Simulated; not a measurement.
Runs of the program on BaAs2Rh2. Symmetry: I4/mmm, No. 139, tetragonal system. Conventional cell: a = 4.061 Å, b = 4.061 Å, c = 13.060 Å, α = 90.00°, β = 90.00°, γ = 90.00°. Ba (site symmetry 4/mmm) has 8 As at 3.44 Å and 8 Rh at 3.85 Å as nearest neighbours. Rh (site symmetry -4m2) has 4 As at 2.45 Å as nearest neighbours. Around As (site symmetry 4mm) lie 4 Rh at 2.45 Å. The cell is a database's computed one.

| task | level | cell | points for each segment of the path | gap on the mesh (eV) | pressure (GPa) | relaxed volume (Å³/atom) | largest force (eV/Å) |
| --- | --- | --- | --- | --- | --- | --- | --- |
| relaxation of cell and atoms | BLYP | relaxed | - | none | 0.0 | 23.18 | - |
| relaxation of cell and atoms | BLYP+D4 | relaxed | - | none | 0.0 | 21.37 | - |
| band structure | PBEsol | as given | 14 | none | -3.2 | - | 0.03 |
| band structure | LDA | as given | 14 | none | (a) | - | (b) |
| relaxation of cell and atoms | PBEsol+D4 | relaxed | - | none | 0.0 | 20.13 | - |

Alike in all rows: potentials or basis built-in PAW; no spin polarisation; k mesh 9 × 9 × 9; cutoff (eV) 420; smearing fermi-dirac 0.05 eV.

Q: Fill in the values left out.

A: (a) -5.8; (b) 0.20.

Caveats: the PAW data sets come from PBE, with cores solved anew for the run's functional, which leaves a small shift of forces and pressure; the plane-wave basis is chosen anew once the cell has moved, so the energies of steps on either side of that aren't comparable (some runs); the potentials were made for another functional, which shifts forces and pressure (some runs); pairwise dispersion overbinds metals, which lowers pressure and volume (some runs).

A k mesh can miss the band edges, and the runs leave out spin-orbit coupling on As, Ba, Rh.

A gap of «none» marks a metal or a gap under the smearing width.

Not every run made on this cell is shown here.

Wall times with 5 atoms in the input: LDA band structure, 21 s; PBEsol band structure, 23 s; BLYP cell relaxation, 24 s; PBEsol+D4 cell relaxation, 26 s; BLYP+D4 cell relaxation, 31 s. They ran on 2 threads of various AMD EPYC and Intel Xeon processors. Launch command: `dft run input.yaml --threads 2 --pin off --max-ram 5632MiB --backend cpu --events-out ev --progress --plain --runs-dir out`. The times give a sense of scale, and aren't a controlled comparison. The hosts were shared, and the program was a development build.
